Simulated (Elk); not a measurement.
# TaInS$_{2}$ with the speed of light scaled

```xyz
4
Lattice="3.3158 0.0000 0.0000 -1.6579 2.8715 0.0000 0.0000 0.0000 8.8304" Properties=species:S:1:pos:R:3 pbc="T T T"
Ta    0.0000    0.0000    4.4152
In    1.6579    0.9572    0.0000
S     1.6579    0.9572    5.9684
S     1.6579    0.9572    2.8620
```

The cell is Materials Project entry mp-22332, used as a structure alone.

Computed with Elk 11.2.3 (with local patches); functional PBEsol, with spin–orbit coupling. Settings: a Γ-centred 9×9×3 k mesh, Fermi–Dirac smearing of 0.054 eV, R·Kmax = 7.5, lmax = 8, sphere radii Ta 2.47, In 2.30, S 1.94 bohr, no spin polarisation. Methods: all-electron APW+lo with Dirac cores.

Elk adds spin–orbit coupling in a second variation, which leaves splittings of heavy p states low (gaps of thallium halides came out 0.2 eV above those of Dirac's equation). Elk's basis wasn't converged run by run.

The speed of light is multiplied by the factor in the first column at a fixed cell: 100 is the non-relativistic limit, and factors under 1 make relativity stronger than in nature. Core levels are depths below the Fermi level (valence top where gapped).

| c/c0 | Ta 4s (eV) | Ta 4p splitting (eV) | sphere electrons − Z, Ta |
| --- | --- | --- | --- |
| 1 | ? | ? | -2.225 |
| 2 | 467.4 | 13.26 | -2.175 |
| 3 | 456.9 | 5.72 | -2.164 |
| 100 | 449.0 | 0.01 | ? |

What belongs in the row "1", column "Ta 4s (eV)"?

534.1.

What belongs in the row "1", column "Ta 4p splitting (eV)"?

63.02.

Fill in "sphere electrons − Z, Ta" for the row "100".

-2.155.

One more run gave Ta 4s (eV) = 630.7, Ta 4p splitting (eV) = 138.71, sphere electrons − Z, Ta = -2.242. By which factor was the speed of light scaled?

0.75. 

How does the Ta 4p splitting scale with c?

From c/c0 = 1 to 3 it falls from 63.02 to 5.72 eV, a power of c^-2.18. First-order theory gives c^−2; the excess comes from higher orders in (Z/c)², which pull the p1/2 state in.

Run times: 5 timed runs behind this (inputs of 4 atoms) took 10 to 11 min of wall time each (median 11 min), on one thread of Arm Neoverse N1. Launch command: `OMP_NUM_THREADS=1 elk`. The hosts were shared, so the times are rough.
